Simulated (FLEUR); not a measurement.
# AlP (F-43m) in FLEUR: further runs, part 2 of 2

FLEUR MaX-R8.1 (later development tree). Earlier steps stand in the parts before.

## Step 3: Single point, PBE (atoms moved at random, drawn with an rms of 0.05 Å)

inp.xml reads:

```xml
<?xml version="1.0" encoding="UTF-8" standalone="no"?>
<fleurInput fleurInputVersion="0.39">
   <comment>
      AlP                                                                                                 
   </comment>
   <calculationSetup>
      <cutoffs Kmax="4.9" Gmax="15.2" GmaxXC="15.2" numbands="0"/>
      <scfLoop itmax="60" minDistance="0.00001" maxIterBroyd="15" imix="Anderson" alpha="0.05" precondParam="0.0" spinf="2.0" sdNocoIR="T"/>
      <coreElectrons ctail="T" frcor="F" kcrel="0" coretail_lmax="0"/>
      <xcFunctional name="pbe" relativisticCorrections="F"/>
      <magnetism jspins="1"/>
      <soc l_soc="F" theta="0.0" phi="0.0" spav="F"/>
      <expertModes spex="0" secvar="F"/>
      <geometryOptimization l_f="T" forcealpha="1.0" forcemix="BFGS" epsdisp="0.0005" epsforce="0.0002"/>
      <ldaU l_linMix="F" mixParam="0.05" spinf="1.0"/>
   </calculationSetup>
   <cell>
      <bzIntegration valenceElectrons="22.0" mode="hist" fermiSmearingEnergy="0.00183747">
         <kPointListSelection listName="default-1"/>
         <!-- k-points included here -->
         <xi:include xmlns:xi="http://www.w3.org/2001/XInclude" href="kpts.xml"> </xi:include>
      </bzIntegration>
      <!-- symmetry operations included here -->
      <xi:include xmlns:xi="http://www.w3.org/2001/XInclude" href="sym.xml"> </xi:include>
      <bulkLattice scale="1.0">
         <bravaisMatrix>
            <row-1>    0.0000000000000000     5.1504485525972994     5.1504485525972994</row-1>
            <row-2>    5.1504485525972994     0.0000000000000000     5.1504485525972994</row-2>
            <row-3>    5.1504485525972994     5.1504485525972994     0.0000000000000000</row-3>
         </bravaisMatrix>
      </bulkLattice>
   </cell>
   <atomSpecies>
      <species name="Phosphorous (P)" element="P" atomicNumber="15">
         <mtSphere radius="2.0" gridPoints="669" logIncrement="0.017"/>
         <atomicCutoffs lmax="8" lnonsphr="6"/>
         <electronConfig flipSpins="F">
            <coreConfig>(1s1/2) (2s1/2)</coreConfig>
            <valenceConfig>(2p1/2) (2p3/2) (3s1/2) (3p1/2) (3p3/2)</valenceConfig>
            <stateOccupation state="(3p1/2)" spinUp="0.500000" spinDown="0.500000"/>
            <stateOccupation state="(3p3/2)" spinUp="1.000000" spinDown="1.000000"/>
         </electronConfig>
         <energyParameters s="3" p="3" d="3" f="4"/>
         <lo type="SCLO" l="1" n="2" eDeriv="0"/>
         <lo type="SCLO" l="0" n="3" eDeriv="2"/>
         <lo type="SCLO" l="2" n="3" eDeriv="2"/>
         <lo type="SCLO" l="3" n="4" eDeriv="2"/>
      </species>
      <species name="Aluminum (Al)" element="Al" atomicNumber="13">
         <mtSphere radius="2.0" gridPoints="669" logIncrement="0.017"/>
         <atomicCutoffs lmax="8" lnonsphr="6"/>
         <electronConfig flipSpins="F">
            <coreConfig>(1s1/2)</coreConfig>
            <valenceConfig>(2s1/2) (2p1/2) (2p3/2) (3s1/2) (3p1/2) (3p3/2)</valenceConfig>
            <stateOccupation state="(3p1/2)" spinUp="0.166667" spinDown="0.166667"/>
            <stateOccupation state="(3p3/2)" spinUp="0.333333" spinDown="0.333333"/>
         </electronConfig>
         <energyParameters s="3" p="3" d="3" f="4"/>
         <lo type="SCLO" l="0" n="2" eDeriv="0"/>
         <lo type="SCLO" l="1" n="2" eDeriv="0"/>
         <lo type="SCLO" l="2" n="3" eDeriv="2"/>
         <lo type="SCLO" l="3" n="4" eDeriv="2"/>
      </species>
   </atomSpecies>
   <atomGroups>
      <atomGroup species="Phosphorous (P)">
         <relPos label="                   1">-.2324500000 -.2513780000 -.2690790000</relPos>
         <force calculate="T" relaxXYZ="TTT"/>
      </atomGroup>
      <atomGroup species="Aluminum (Al)">
         <relPos label="                   2">.0038790000 -.0087620000 -.0015100000</relPos>
         <force calculate="T" relaxXYZ="TTT"/>
      </atomGroup>
   </atomGroups>
   <output dos="F" band="F" slice="F">
      <checks vchk="F" cdinf="F"/>
      <bandDOS minEnergy="-.5*Htr" maxEnergy="0.5*Htr" sigma="0.015" storeEVData="T"/>
      <vacuumDOS vacdos="F" integ="F" star="F" nstars="0" locx1="0.0" locy1="0.0" locx2="0.0" locy2="0.0" nstm="0" tworkf="0.0"/>
      <unfoldingBand unfoldBand="F" supercellX="1" supercellY="1" supercellZ="1"/>
      <plotting iplot="0" polar="F">
         <plot TwoD="T" vec1="  1.0  0.0  0.0" vec2="  0.0  1.0  0.0" vec3="  0.0  0.0  1.0" zero="  0.0  0.0  0.0" file="plot"/>
      </plotting>
      <chargeDensitySlicing numkpt="0" minEigenval="0.0" maxEigenval="0.0" nnne="0" pallst="F"/>
      <specialOutput eonly="F"/>
      <moessbauerParams electricFieldGradient="T" isomerShift="T" coreHyperfine="T" valenceHyperfine="T"/>
      <magneticCircularDichroism mcd="F" energyLo="-10.0" energyUp="0.0"/>
   </output>
  <!-- We include the file relax.xml here to enable relaxations (see documentation) -->
  <xi:include xmlns:xi="http://www.w3.org/2001/XInclude" href="relax.xml"> <xi:fallback/> </xi:include>
</fleurInput>
```

crystal.txt reads:

```
AlP
&input cartesian=F /
0.0000000000  2.7255000000  2.7255000000
2.7255000000  0.0000000000  2.7255000000
2.7255000000  2.7255000000  0.0000000000
1.8897261246
1.0 1.0 1.0

2
15 0.7675500000  0.7486220000  0.7309210000
13 0.0038790000  -0.0087620000  -0.0015100000

&kpt div1=8 div2=8 div3=8 gamma=T /
```

Potentials or basis: all-electron, FLAPW.

Launch:

```sh
> inpgen -f crystal.txt -profile fastHighL
> # inp.xml edited to the form shown
> fleur_MPI
```

Standard output:

```text
Welcome to FLEUR        (www.flapw.de)
      MaX-Release 8.1          (www.max-centre.eu)

 ========== k-point set info ==========
 Selected k-point list: default-1
 k-point list type: mesh
 8 x 8 x 8
 Number of k points: 260

 ------------Calculation Setup---------------------------
 Number of MPI-tasks      :            1
 Number of PE/node        :            1
 Number of OMP-threads    :            1
 Most efficient MPI parallelization for:
           1           2           4           5          10          13          20          26          52          65         130         260
 Additional eigenvalue parallelization possible
 Number of basis functions:          616
 --------------------------------------------------------
 Iteration:     1   Distance:       8.19940385 me/bohr^3
 Iteration:     2   Distance:       7.58970665 me/bohr^3
 Iteration:     3   Distance:       3.24884360 me/bohr^3
 Iteration:     4   Distance:       0.87181534 me/bohr^3
 Iteration:     5   Distance:       0.49076883 me/bohr^3
 Iteration:     6   Distance:       0.06888186 me/bohr^3
 Iteration:     7   Distance:       0.06732347 me/bohr^3
 Iteration:     8   Distance:       0.01362105 me/bohr^3
 Iteration:     9   Distance:       0.01169147 me/bohr^3
 Iteration:    10   Distance:       0.00185457 me/bohr^3
 Iteration:    11   Distance:       0.00067671 me/bohr^3
 Iteration:    12   Distance:       0.00042584 me/bohr^3
 Iteration:    13   Distance:       0.00007634 me/bohr^3
 Iteration:    14   Distance:       0.00001596 me/bohr^3
 Iteration:    15   Distance:       0.00001372 me/bohr^3
 Iteration:    16   Distance:       0.00001254 me/bohr^3
 Iteration:    17   Distance:       0.00000490 me/bohr^3
 Reset of history

 ********************************************************************
 Run finished successfully
 Stop message:
   Structural relaxation: new displacements generated
 ********************************************************************
```

Results:

| Quantity | Value |
| --- | --- |
| Free energy | -15917.7417 eV |
| Largest force | 0.700 eV/Å |
| Band gap on the k mesh | 1.40 eV, indirect (least direct gap 3.18 eV) |
| Valence electrons inside the program's atomic spheres | P 8.86; Al 8.91 (radii P 2.0, Al 2.0 bohr) |

Forces on the atoms (eV/Å):
```
P    0.310  0.163 -0.606
Al  -0.310 -0.163  0.606
```

Levels at points of the mesh, in eV from the valence-band top:
| k point | band 8 | band 9 | band 10 | band 11 | band 12 | band 13 | band 14 | band 15 | band 16 |
| --- | --- | --- | --- | --- | --- | --- | --- | --- | --- |
| (0.00, 0.00, 0.00) | -11.70 | -0.36 | -0.14 | 0.00 | 3.18 | 4.35 | 4.39 | 4.49 | 8.65 |
| (0.00, 0.00, 0.50) | -9.97 | -5.85 | -0.95 | -0.81 | 2.71 | 4.64 | 4.82 | 8.15 | 11.15 |
| (0.00, 0.50, 0.00) | -10.03 | -5.65 | -1.08 | -0.81 | 2.65 | 4.47 | 4.78 | 8.11 | 11.38 |
| (0.00, 0.50, 0.50) | -9.34 | -5.49 | -2.31 | -2.23 | 1.40 | 2.31 | 10.95 | 10.98 | 11.73 |
| (0.50, 0.00, 0.00) | -10.04 | -5.60 | -1.08 | -0.86 | 2.64 | 4.48 | 4.73 | 8.10 | 11.44 |
| (0.50, 0.00, 0.50) | -9.34 | -5.49 | -2.28 | -2.26 | 1.40 | 2.30 | 10.96 | 10.98 | 11.71 |
| (0.50, 0.50, 0.00) | -9.34 | -5.48 | -2.36 | -2.19 | 1.40 | 2.32 | 10.93 | 10.99 | 11.81 |
| (0.50, 0.50, 0.50) | -10.00 | -5.74 | -1.05 | -0.78 | 2.67 | 4.51 | 4.84 | 8.13 | 11.26 |

Core levels (eV from the Fermi level):
```csv
atom,levels
1 P,"1s1/2 -2076.7, 2s1/2 -167.0"
2 Al,1s1/2 -1505.3
```

A k mesh can miss the band edges.

## Step 4: Against experiment

Step 2. A measured gap of AlP is 2.505 eV (indirect; 4.2 K; a printed reference work, data compilation); the calculated 1.57 eV misses it by -0.93 eV. The value is that of PBE on a finite k mesh, which can miss the band edges, without temperature or zero-point motion. Semilocal functionals fall short of measured gaps as a rule.
